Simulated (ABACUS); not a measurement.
MgTe:

```
Te Mg
1.0
     0.00000    3.23200    3.23200
     3.23200    0.00000    3.23200
     3.23200    3.23200    0.00000
Te Mg
1 1
Cartesian
  1.6160 1.6160 1.6160
  0.0000 0.0000 0.0000
```

The cell comes from a database or a generator and needn't be the stable form of this composition.

* Program: ABACUS 3.10.1
* Task: single point
* Functional: PBE
* Potentials or basis: PseudoDojo NC SR 0.4.1 PBE standard
* Cutoff: 1361 eV
* Density cutoff: 5442 eV
* Basis: DZP LCAO (the cutoffs set its grid)
* k mesh: 7 × 7 × 7
* Occupations: fermi-dirac, width 0.05 eV
* Spin: no spin polarisation

On this cell: pressure 1.3 GPa; largest force zero by symmetry; band gap on the k mesh 2.50 eV, direct.

The same run follows on a disturbed copy (atoms moved at random, drawn with an rms of 0.05 Å):

```
CELL_PARAMETERS angstrom
0.00000 3.23200 3.23200
3.23200 0.00000 3.23200
3.23200 3.23200 0.00000
ATOMIC_POSITIONS crystal
Te 0.25492 0.24451 0.24030
Mg 0.00808 0.98739 0.99791
```

What does the disturbed cell give?

The energy moves by +1.6 meV/atom; pressure 1.3 GPa; largest force 0.170 eV/Å; band gap on the k mesh 2.45 eV, direct.

Forces in eV/Å, atoms in the order of the input:
```
Te   0.001  0.160 -0.058
Mg  -0.001 -0.160  0.058
```

Stress tensor (GPa, compression positive):
```
 1.35 -0.18  0.48
-0.18  1.33  0.01
 0.48  0.01  1.35
```

Caveats: the atomic orbitals were generated for these runs and aren't a published set; spin-orbit coupling is left out, which moves the levels of the heavy elements; the basis of atomic orbitals isn't converged, which shifts pressures, moduli and gaps.

Time and hardware: of two timed runs behind this (PBE single point; inputs of 2 atoms), the shorter needed 5.3 s of wall time and the longer 6.8 s, on 4 MPI ranks of Intel Xeon at 2.8 GHz (Skylake/Cascade Lake). Launch command: `OMP_NUM_THREADS=1 mpirun -np 4 abacus > log`. The hosts were shared, so the times are rough.
